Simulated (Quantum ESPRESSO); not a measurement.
**TlBr in Quantum ESPRESSO: the effect of exact exchange**

The system is TlBr.

```
Tl Br
1.0
     3.98000    0.00000    0.00000
     0.00000    3.98000    0.00000
     0.00000    0.00000    3.98000
Tl Br
1 1
Direct
  0.00000 0.00000 0.00000
  0.50000 0.50000 0.50000
```

Alike in all runs:

| Property | Result |
| --- | --- |
| Program | Quantum ESPRESSO 7.5 |
| Task | single point |
| Functional | r2SCAN-X |
| Potentials or basis | SG15 PBE 1.2 |
| Cutoff | 844 eV |
| Density cutoff | 3374 eV |
| k mesh | 2 × 2 × 2 |
| Occupations | fixed |
| Spin | no spin polarisation |

```csv
exact exchange,gap on the mesh (eV)
0.05,2.46
0.1,2.70
0.15,2.95
0.25,?
0.35,3.92
0.5,4.65
```

Q: What does the run with exact exchange 0.25 give?

A: gap on the mesh 3.43 eV.

Worked out: A straight line through the other rows of the gap on the mesh, of slope 4.87 eV per unit of exact exchange, gives 3.43 eV, against the run's 3.43.

Caveats: all runs use coarse meshes; the mesh is coarse for exact exchange, which widens gaps; spin-orbit coupling is left out, which as a rule narrows the gap of such compounds by several tenths of an eV.

A k mesh can miss the band edges.

Runs at the PBE level aren't shown here.

Time and hardware: 6 timed runs behind this (r2SCAN-X single point; inputs of 2 atoms) took 41 to 54 s of wall time each (median 46 s), on 2 MPI ranks of Arm Neoverse V1. Launch command: `OMP_NUM_THREADS=1 mpirun -n 2 pw.x -in pw.in > pw.out`. The hosts were shared, so the times are rough.
